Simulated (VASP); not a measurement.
# TiNi (Pm-3m) in VASP: notebook

The runs below take TiNi through single point, with PBE+U.

All numbers are computed with VASP 6.6.1; they aren't measurements. Logs are shortened: lines on timing, memory, paths and dates and some standing lists are left out, and cuts for length are marked.

### Step 1. The structure

Symmetry: Pm-3m, No. 221, cubic system. Conventional cell: a = 2.988 Å, b = 2.988 Å, c = 2.988 Å, α = 90.00°, β = 90.00°, γ = 90.00°. Around Ni (site symmetry m-3m) lie 8 Ti at 2.59 Å. Ti (site symmetry m-3m) is surrounded by 8 Ni at 2.59 Å.

The cell comes from a database or a generator and needn't be the stable form of this composition.

### Step 2. Single point, PBE+U, non-collinear spin, random start

The input, INCAR:

```
SYSTEM = TiNi
ALGO = Normal
EDIFF = 1E-6
ENCUT = 520
GGA = PE
ISIF = 2
ISMEAR = -1
LASPH = .True.
LCHARG = .False.
LDAU = .True.
LDAUJ = 0 0
LDAUL = 2 2
LDAUPRINT = 1
LDAUTYPE = 2
LDAUU = 4 6
LMAXMIX = 4
LNONCOLLINEAR = .True.
LORBIT = 11
LREAL = .False.
LWAVE = .False.
MAGMOM = -0.565 0.204 0.249 0 0 0
NBANDS = 34
NELM = 100
PREC = Accurate
SIGMA = 0.05
```

The input, KPOINTS:

```
k-points
0
Gamma
  7 7 7
  0 0 0
```

The input, POSCAR:

```
TiNi
1.0
    2.9880661300      0.0000000000      0.0000000000
    0.0000000000      2.9880661300      0.0000000000
    0.0000000000      0.0000000000      2.9880661300
Ni Ti
1 1
Direct
    0.0000000000      0.0000000000      0.0000000000
    0.5000000000      0.5000000000      0.5000000000
```

Potentials or basis: VASP PAW PBE potentials, release 64 (Ni, Ti_sv).

Command:

```
$ cat potpaw_PBE.64/Ni/POTCAR potpaw_PBE.64/Ti_sv/POTCAR > POTCAR
$ mpirun -np 1 vasp_ncl > vasp.out
```

OUTCAR:

```text
SYSTEM = TiNi
   EDIFF = 1E-6
   ENCUT = 520
   GGA = PE
   ISIF = 2
   ISMEAR = -1
   LASPH = .True.
   LNONCOLLINEAR = .True.
   LORBIT = 11
   LREAL = .False.
   NELM = 100
   PREC = Accurate

 ion  position               nearest neighbor table
   1  0.000  0.000  0.000-   2 2.59   2 2.59   2 2.59   2 2.59   2 2.59   2 2.59   2 2.59   2 2.59

   2  0.500  0.500  0.500-   1 2.59   1 2.59   1 2.59   1 2.59   1 2.59   1 2.59   1 2.59   1 2.59

  LATTYP: Found a simple cubic cell.
 ALAT       =     2.9880661300

  Lattice vectors:

 A1 = (   2.9880661300,   0.0000000000,   0.0000000000)
 A2 = (   0.0000000000,   2.9880661300,   0.0000000000)
 A3 = (   0.0000000000,   0.0000000000,   2.9880661300)

Analysis of symmetry for initial positions (statically):
=====================================================================
 Subroutine PRICEL returns:
 Original cell was already a primitive cell.

 Routine SETGRP: Setting up the symmetry group for a
 simple cubic supercell.

 Subroutine GETGRP returns: Found 48 space group operations
 (whereof 48 operations were pure point group operations)
 out of a pool of 48 trial point group operations.

The static configuration has the point symmetry O_h .

Analysis of symmetry for dynamics (positions and initial velocities):
=====================================================================
 Subroutine PRICEL returns:
 Original cell was already a primitive cell.

 Routine SETGRP: Setting up the symmetry group for a
 simple cubic supercell.

 Subroutine GETGRP returns: Found 48 space group operations
 (whereof 48 operations were pure point group operations)
 out of a pool of 48 trial point group operations.

The dynamic configuration has the point symmetry O_h .

Analysis of structural, dynamic, and magnetic symmetry:
=====================================================================
 Subroutine PRICEL returns:
 Original cell was already a primitive cell.

 Routine SETGRP: Setting up the symmetry group for a
 simple cubic supercell.

 Subroutine GETGRP returns: Found  2 space group operations
 (whereof  2 operations were pure point group operations)
 out of a pool of 48 trial point group operations.

The overall configuration has the point symmetry S_2 .

 Subroutine INISYM returns: Found  2 space group operations
[... 233 lines left out ...]
  o =  0.2006  v =  0.1658  0.8120 -0.0000 -0.0133  0.0001 -0.1044 -0.4969  0.0000  0.0074 -0.0001      0.0000 -0.0638  0.0000  0.0042 -0.0000  0.0374  0.2229 -0.0000 -0.0057  0.0001
  o =  0.2007  v =  0.0161  0.0096 -0.0001  0.8134 -0.0002 -0.0102 -0.0075  0.0001 -0.5505  0.0001      0.0000  0.0063 -0.0000  0.1706 -0.0000  0.0036 -0.0018 -0.0000  0.0755 -0.0000

 number of electron      21.9999986 magnetization      -0.2569212      0.0916101      0.1125791

 Free energy of the ion-electron system (eV)
  ---------------------------------------------------
  ext. energy  EPLUGINS =         0.00000000
  ---------------------------------------------------
  free energy    TOTEN  =        -7.17927994 eV

  energy without entropy =       -7.16199164  energy(sigma->0) =       -7.17063579

 E-fermi :  10.0220     XC(G=0): -12.5077

 val. band max:       10.0141262206   @ k =   0.2857  -0.2857   0.2857
 cond. band min:      10.0339320211   @ k =   0.1429   0.1429   0.4286
 fundamental gap:      0.0198058005
 Fermi energy:        10.0220312922

 k-point     1 :       0.0000    0.0000    0.0000
  band No.  band energies     occupation
      1     -49.2560      1.00000
      2     -48.9979      1.00000
      3     -25.2766      1.00000
      4     -25.2766      1.00000
      5     -25.2765      1.00000
      6     -25.0187      1.00000
[... 877 lines left out ...]
     33      19.2315      0.00000
     34      19.3837      0.00000

 [... further k-points ...]

------------------------ aborting loop because EDIFF is reached ----------------------------------------

  FORCE on cell =-STRESS in cart. coord.  units (eV):
  Direction    XX          YY          ZZ          XY          YZ          ZX
  --------------------------------------------------------------------------------------
  -------------------------------------------------------------------------------------
  Total        1.6423560      1.6373339      1.6428421     -0.0000525     -0.0000683     -0.0000343
  in kB       98.6295967     98.3280042     98.6587932     -0.0031546     -0.0041043     -0.0020612
  external PRESSURE =      98.5387981 kB  Pullay stress =       0.0000000 kB

 VOLUME and BASIS-vectors are now :
 -----------------------------------------------------------------------------
  energy-cutoff  :      520.00
  volume of cell :       26.68
      direct lattice vectors                 reciprocal lattice vectors
     2.988066130  0.000000000  0.000000000     0.334664615  0.000000000  0.000000000
     0.000000000  2.988066130  0.000000000     0.000000000  0.334664615  0.000000000
     0.000000000  0.000000000  2.988066130     0.000000000  0.000000000  0.334664615

 POSITION                                       TOTAL-FORCE (eV/Angst)
 -----------------------------------------------------------------------------------
      0.00000      0.00000      0.00000         0.000000      0.000000      0.000000
      1.49403      1.49403      1.49403         0.000000      0.000000      0.000000
 -----------------------------------------------------------------------------------
    total drift:                                0.000000     -0.000000     -0.000000

  FREE ENERGIE OF THE ION-ELECTRON SYSTEM (eV)
  ---------------------------------------------------
  free  energy   TOTEN  =        -7.1792799429 eV

  energy  without entropy=       -7.1619916444  energy(sigma->0) =       -7.17063579

 total charge

# of ion       s       p       d       tot
------------------------------------------
    1        0.566   0.493   8.563   9.621
    2        2.268   6.204   1.577  10.049
--------------------------------------------------
tot          2.834   6.697  10.140  19.670

 magnetization (x)

# of ion       s       p       d       tot
------------------------------------------
    1        0.004  -0.001   0.027   0.030
    2       -0.002  -0.005  -0.222  -0.229
--------------------------------------------------
tot          0.001  -0.007  -0.194  -0.199

 magnetization (y)

# of ion       s       p       d       tot
------------------------------------------
    1       -0.001   0.001  -0.010  -0.011
    2        0.001   0.002   0.079   0.082
--------------------------------------------------
tot         -0.000   0.002   0.069   0.071

 magnetization (z)

# of ion       s       p       d       tot
------------------------------------------
    1       -0.002   0.001  -0.012  -0.013
    2        0.001   0.002   0.097   0.101
--------------------------------------------------
tot         -0.001   0.003   0.085   0.088
```

stdout:

```text
POSCAR found type information on POSCAR NiTi
 POSCAR found :  2 types and       2 ions
 scaLAPACK will be used
 LDA part: xc-table for (Slater+PW92), standard interpolation
 POSCAR, INCAR and KPOINTS ok, starting setup
 FFT: planning ... GRIDC
 FFT: planning ... GRID_SOFT
 FFT: planning ... GRID
 WAVECAR not read
 entering main loop
```

Run time: 3.9 min. Hardware: 1 thread of Intel Xeon Platinum 8488C (Sapphire Rapids), shared host; peak memory 0.36 GiB.

What came out:

| Property | Result |
| --- | --- |
| Free energy | -7.1793 eV |
| Pressure | 9.9 GPa |
| Band gap on the k mesh | none (metal or under the smearing width) |
| Net moment | 0.30 μB per cell |
| Valence electrons inside the program's atomic spheres | Ni 9.62; Ti 10.05 |

Moments on the atoms (μB; x, y, z):
```
Ni   0.03 -0.01 -0.01
Ti  -0.23  0.08  0.10
```

Caveat: the U is typed as a test and isn't derived for this compound. The state reached can hang on the start; a lower one may exist.

### Step 3. Single point, PBE+U, non-collinear spin, antiferromagnetic start

INCAR, as its differences from that of step 2:

```diff
@@ -20,3 +20,3 @@
 LWAVE = .False.
-MAGMOM = -0.565 0.204 0.249 0 0 0
+MAGMOM = 1 0 0 -1 0 0
 NBANDS = 34
```

KPOINTS is that of step 2.

POSCAR is that of step 2.

Potentials or basis: VASP PAW PBE potentials, release 64 (Ni, Ti_sv).

Command:

```
$ cat potpaw_PBE.64/Ni/POTCAR potpaw_PBE.64/Ti_sv/POTCAR > POTCAR
$ mpirun -np 1 vasp_ncl > vasp.out
```

OUTCAR:

```text
SYSTEM = TiNi
   EDIFF = 1E-6
   ENCUT = 520
   GGA = PE
   ISIF = 2
   ISMEAR = -1
   LASPH = .True.
   LNONCOLLINEAR = .True.
   LORBIT = 11
   LREAL = .False.
   NELM = 100
   PREC = Accurate

 ion  position               nearest neighbor table
   1  0.000  0.000  0.000-   2 2.59   2 2.59   2 2.59   2 2.59   2 2.59   2 2.59   2 2.59   2 2.59

   2  0.500  0.500  0.500-   1 2.59   1 2.59   1 2.59   1 2.59   1 2.59   1 2.59   1 2.59   1 2.59

  LATTYP: Found a simple cubic cell.
 ALAT       =     2.9880661300

  Lattice vectors:

 A1 = (   2.9880661300,   0.0000000000,   0.0000000000)
 A2 = (   0.0000000000,   2.9880661300,   0.0000000000)
 A3 = (   0.0000000000,   0.0000000000,   2.9880661300)

Analysis of symmetry for initial positions (statically):
=====================================================================
 Subroutine PRICEL returns:
 Original cell was already a primitive cell.

 Routine SETGRP: Setting up the symmetry group for a
 simple cubic supercell.

 Subroutine GETGRP returns: Found 48 space group operations
 (whereof 48 operations were pure point group operations)
 out of a pool of 48 trial point group operations.

The static configuration has the point symmetry O_h .

Analysis of symmetry for dynamics (positions and initial velocities):
=====================================================================
 Subroutine PRICEL returns:
 Original cell was already a primitive cell.

 Routine SETGRP: Setting up the symmetry group for a
 simple cubic supercell.

 Subroutine GETGRP returns: Found 48 space group operations
 (whereof 48 operations were pure point group operations)
 out of a pool of 48 trial point group operations.

The dynamic configuration has the point symmetry O_h .

Analysis of structural, dynamic, and magnetic symmetry:
=====================================================================
 Subroutine PRICEL returns:
 Original cell was already a primitive cell.

 Routine SETGRP: Setting up the symmetry group for a
 simple cubic supercell.

 Subroutine GETGRP returns: Found  8 space group operations
 (whereof  8 operations were pure point group operations)
 out of a pool of 48 trial point group operations.

The overall configuration has the point symmetry C_4h.

 Subroutine INISYM returns: Found  8 space group operations
 (whereof  8 operations are pure point group operations),
 and found     1 'primitive' translations

----------------------------------------------------------------------------------------

                                     Primitive cell

  volume of cell :      26.6791

  direct lattice vectors                    reciprocal lattice vectors
     2.988066130  0.000000000  0.000000000     0.334664615  0.000000000  0.000000000
     0.000000000  2.988066130  0.000000000     0.000000000  0.334664615  0.000000000
[... 213 lines left out ...]
 -0.0000  0.0000  0.0000  0.0000  0.1042     -0.0000  0.0000 -0.0000  0.0000  0.0000

 occupancies and eigenvectors

  o =  0.0707  v = -0.0000 -0.0000  0.6051  0.0000  0.3493 -0.0000  0.0000 -0.6051  0.0000 -0.3493      0.0000  0.0000 -0.0943 -0.0000 -0.0544  0.0000 -0.0000  0.0943 -0.0000  0.0544
  o =  0.0707  v = -0.0000 -0.0000  0.3463 -0.0000 -0.5999 -0.0000  0.0000 -0.3463 -0.0000  0.5999      0.0000  0.0000 -0.0710  0.0000  0.1231  0.0000 -0.0000  0.0710  0.0000 -0.1231
  o =  0.1376  v = -0.0000  0.0000  0.3524  0.0000 -0.6103  0.0000 -0.0000  0.3524 -0.0000 -0.6103      0.0000  0.0000  0.0291 -0.0000 -0.0505 -0.0000 -0.0000  0.0291  0.0000 -0.0505
  o =  0.1376  v =  0.0000  0.0000 -0.6123 -0.0000 -0.3535 -0.0000  0.0000 -0.6123  0.0000 -0.3535      0.0000  0.0000  0.0122 -0.0000  0.0070  0.0000  0.0000  0.0122  0.0000  0.0070
  o =  0.1817  v =  0.5000 -0.0000  0.0000 -0.0000 -0.0000 -0.5000  0.0000  0.0000 -0.0000 -0.0000      0.0000 -0.0000  0.0000  0.5000 -0.0000  0.0000  0.0000  0.0000 -0.5000 -0.0000
  o =  0.1817  v = -0.0000 -0.0029 -0.0000  0.0000 -0.0000 -0.0000  0.0029  0.0000 -0.0000  0.0000      0.0000 -0.7071 -0.0000 -0.0000 -0.0000  0.0000  0.7071  0.0000 -0.0000  0.0000
  o =  0.1817  v =  0.5000  0.0000  0.0000  0.0000  0.0000 -0.5000  0.0000  0.0000 -0.0000  0.0000      0.0000 -0.0000 -0.0000 -0.5000 -0.0000 -0.0000 -0.0000 -0.0000  0.5000 -0.0000
  o =  0.2101  v = -0.0000  0.0431  0.0000  0.0000  0.0000  0.0000  0.0431  0.0000 -0.0000  0.0000      0.0000 -0.7058 -0.0000  0.0000 -0.0000 -0.0000 -0.7058 -0.0000 -0.0000 -0.0000
  o =  0.2101  v =  0.5000 -0.0000  0.0000  0.0000 -0.0000  0.5000 -0.0000 -0.0000  0.0000  0.0000      0.0000  0.0000 -0.0000 -0.5000  0.0000 -0.0000 -0.0000  0.0000 -0.5000 -0.0000
  o =  0.2101  v =  0.5000 -0.0000  0.0000 -0.0000  0.0000  0.5000  0.0000 -0.0000 -0.0000 -0.0000      0.0000 -0.0000 -0.0000  0.5000 -0.0000 -0.0000  0.0000  0.0000  0.5000  0.0000

 number of electron      21.9999986 magnetization       0.2527002     -0.0000000     -0.0000000

 Free energy of the ion-electron system (eV)
  ---------------------------------------------------
  ext. energy  EPLUGINS =         0.00000000
  ---------------------------------------------------
  free energy    TOTEN  =        -7.17959653 eV

  energy without entropy =       -7.16338809  energy(sigma->0) =       -7.17149231

 E-fermi :  10.0589     XC(G=0): -12.5083

 val. band max:        9.9992739365   @ k =   0.2857   0.2857   0.2857
 cond. band min:      10.0738609426   @ k =   0.2857   0.1429   0.2857
 fundamental gap:      0.0745870061
 Fermi energy:        10.0588898194

 k-point     1 :       0.0000    0.0000    0.0000
  band No.  band energies     occupation
      1     -49.2528      1.00000
      2     -49.0324      1.00000
      3     -25.2725      1.00000
      4     -25.2725      1.00000
      5     -25.2725      1.00000
      6     -25.0520      1.00000
[... 877 lines left out ...]
     33      17.8281      0.00000
     34      18.0457      0.00000

 [... further k-points ...]

------------------------ aborting loop because EDIFF is reached ----------------------------------------

  FORCE on cell =-STRESS in cart. coord.  units (eV):
  Direction    XX          YY          ZZ          XY          YZ          ZX
  --------------------------------------------------------------------------------------
  -------------------------------------------------------------------------------------
  Total        1.6697749      1.6697753      1.6697753     -0.0000000     -0.0000000     -0.0000000
  in kB      100.2762063    100.2762301    100.2762301     -0.0000000     -0.0000002     -0.0000000
  external PRESSURE =     100.2762222 kB  Pullay stress =       0.0000000 kB

 VOLUME and BASIS-vectors are now :
 -----------------------------------------------------------------------------
  energy-cutoff  :      520.00
  volume of cell :       26.68
      direct lattice vectors                 reciprocal lattice vectors
     2.988066130  0.000000000  0.000000000     0.334664615  0.000000000  0.000000000
     0.000000000  2.988066130  0.000000000     0.000000000  0.334664615  0.000000000
     0.000000000  0.000000000  2.988066130     0.000000000  0.000000000  0.334664615

 POSITION                                       TOTAL-FORCE (eV/Angst)
 -----------------------------------------------------------------------------------
      0.00000      0.00000      0.00000         0.000000      0.000000      0.000000
      1.49403      1.49403      1.49403         0.000000      0.000000      0.000000
 -----------------------------------------------------------------------------------
    total drift:                                0.000000     -0.000000     -0.000000

  FREE ENERGIE OF THE ION-ELECTRON SYSTEM (eV)
  ---------------------------------------------------
  free  energy   TOTEN  =        -7.1795965275 eV

  energy  without entropy=       -7.1633880904  energy(sigma->0) =       -7.17149231

 total charge

# of ion       s       p       d       tot
------------------------------------------
    1        0.565   0.497   8.561   9.623
    2        2.269   6.205   1.574  10.048
--------------------------------------------------
tot          2.834   6.702  10.135  19.671

 magnetization (x)

# of ion       s       p       d       tot
------------------------------------------
    1       -0.004   0.003  -0.025  -0.025
    2        0.003   0.005   0.218   0.225
--------------------------------------------------
tot         -0.001   0.008   0.193   0.200

 magnetization (y)

# of ion       s       p       d       tot
------------------------------------------
    1        0.000  -0.000   0.000  -0.000
    2        0.000   0.000  -0.000   0.000
--------------------------------------------------
tot          0.000  -0.000  -0.000   0.000

 magnetization (z)

# of ion       s       p       d       tot
------------------------------------------
    1        0.000   0.000   0.000   0.000
    2       -0.000   0.000  -0.000  -0.000
--------------------------------------------------
tot         -0.000   0.000  -0.000  -0.000
```

stdout:

```text
POSCAR found type information on POSCAR NiTi
 POSCAR found :  2 types and       2 ions
 scaLAPACK will be used
 LDA part: xc-table for (Slater+PW92), standard interpolation
 POSCAR, INCAR and KPOINTS ok, starting setup
 FFT: planning ... GRIDC
 FFT: planning ... GRID_SOFT
 FFT: planning ... GRID
 WAVECAR not read
 entering main loop
```

Wall time 88 s (1 thread of Intel Xeon Platinum 8488C (Sapphire Rapids), shared host); peak memory 0.23 GiB.

What came out:

```yaml
Free_energy: -7.1796 eV
Pressure: 10.0 GPa
Band_gap_on_the_k_mesh: none (metal or under the smearing width)
Net_moment: 0.25 μB per cell
Valence_electrons_inside_the_program's_atomic_spheres: Ni 9.62; Ti 10.05
```

Moments on the atoms (μB; x, y, z):
```
Ni  -0.03  0.00  0.00
Ti   0.23  0.00  0.00
```

Caveat: the U is typed as a test and isn't derived for this compound.
